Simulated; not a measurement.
# LaOF (R-3m): zero-pressure volume and bulk modulus with PBE + D4

One table from this session's results is given with a row withheld; the runs are named, their logs left out.

Method: DFT PBE + D4, scalar-relativistic, plane waves, PAW.

1 further run of the same task is left out (set aside as unsound or not needed). Runs told in other sessions of the task aren't counted.

## Starting point

Symmetry: R-3m, No. 166, trigonal system. Conventional cell: a = 4.048 Å, b = 4.048 Å, c = 20.273 Å, α = 90.00°, β = 90.00°, γ = 120.00°. La (site symmetry 3m) is surrounded by 4 O at 2.40 to 2.42 Å and 4 F at 2.58 to 2.62 Å. Around O (site symmetry 3m) lie 4 La at 2.40 to 2.42 Å. F (site symmetry 3m) has 4 La at 2.58 to 2.62 Å in its first shell of neighbours.

As a file:

```
La O F
1.0
     2.02387    1.16848    6.75750
    -2.02387    1.16848    6.75750
     0.00000   -2.33697    6.75750
La O F
2 2 2
Direct
  0.24152 0.24152 0.24152
  0.75848 0.75848 0.75848
  0.12311 0.12311 0.12311
  0.87689 0.87689 0.87689
  0.37098 0.37098 0.37098
  0.62902 0.62902 0.62902
```

An earlier run on this cell at PBE gave 1.52 GPa at 15.981 Å³/atom (8×8×8 mesh), gap on the mesh 4.33 eV.

Set-up of the first run:

input.yaml reads:

```yaml
crystal:
  lattice:
    - [2.0238728811, 1.1684835527, 6.75750445]
    - [-2.0238728811, 1.1684835527, 6.75750445]
    - [0.0, -2.3369671054, 6.75750445]
  atoms:
    - { symbol: La, position: [0.2415203403, 0.2415203403, 0.2415203403] }
    - { symbol: La, position: [0.7584796597, 0.7584796597, 0.7584796597] }
    - { symbol: O, position: [0.1231081847, 0.1231081847, 0.1231081847] }
    - { symbol: O, position: [0.8768918153, 0.8768918153, 0.8768918153] }
    - { symbol: F, position: [0.3709821434, 0.3709821434, 0.3709821434] }
    - { symbol: F, position: [0.6290178566, 0.6290178566, 0.6290178566] }
basis:
  ecutwfc: 420
  ecutrho_ratio: 4
kpoints:
  mp_grid: { grid: [8, 8, 8] }
hamiltonian:
  xc: pbe
  dispersion: d4
scf:
  occupations: { method: gaussian, width: 0.05 }
output:
  forces: true
  stress: true
  eigenvalues: true
relax:
  f_tol: 0.02
  max_steps: 40
  cell: { stress_tol: 0.2, fix: [volume] }
```

Launch:

```bash
$ dft run input.yaml --threads 8 --pin off --max-ram 12288MiB --backend cpu --events-out ev --progress --plain --runs-dir out
```

Steps of the session up to this table: At the given cell; Stepping to 15.907 Å³/atom; Stepping to 15.885 Å³/atom; Volume × 0.98 of the new zero; Volume × 1.02 of the new zero; Volume × 0.96 of the new zero; Volume × 1.04 of the new zero.

One of the session's tables, all rows but one given; the rest of the session is left out.

It belongs to the step «Energy and pressure against volume». 

```
volume (Å³/atom)  energy (meV/atom)  pressure (GPa)
          15.249               9.58            5.06
          15.567                  ?               ?
          15.885               0.00            0.01
          16.202               2.14           -2.11
          16.520               8.14           -3.92
```

Q: Estimate the row for volume (Å³/atom) = 15.567 from the others.

Worked estimate for «energy (meV/atom)». A straight line through the neighbours (15.249, 9.58) and (15.885, 0.00) gives 9.58 + (0.00 − 9.58) × (15.567 − 15.249) / (15.885 − 15.249) = 4.79; a parabola fitted to 3 rows on both sides gives 2.48.

As computed: energy (meV/atom): 2.27; pressure (GPa): 2.37. In «energy (meV/atom)» the line misses by +2.52 and the parabola by +0.21.

Timing: 8 of the runs behind this (inputs of 6 atoms) took 3.1 to 9.3 s of wall time each (median 8.1 s), on 8 threads of Arm Neoverse V2. For example: PBE fixed-volume relaxation, 7.2 s. The hosts were shared with other jobs. The program was a development build.
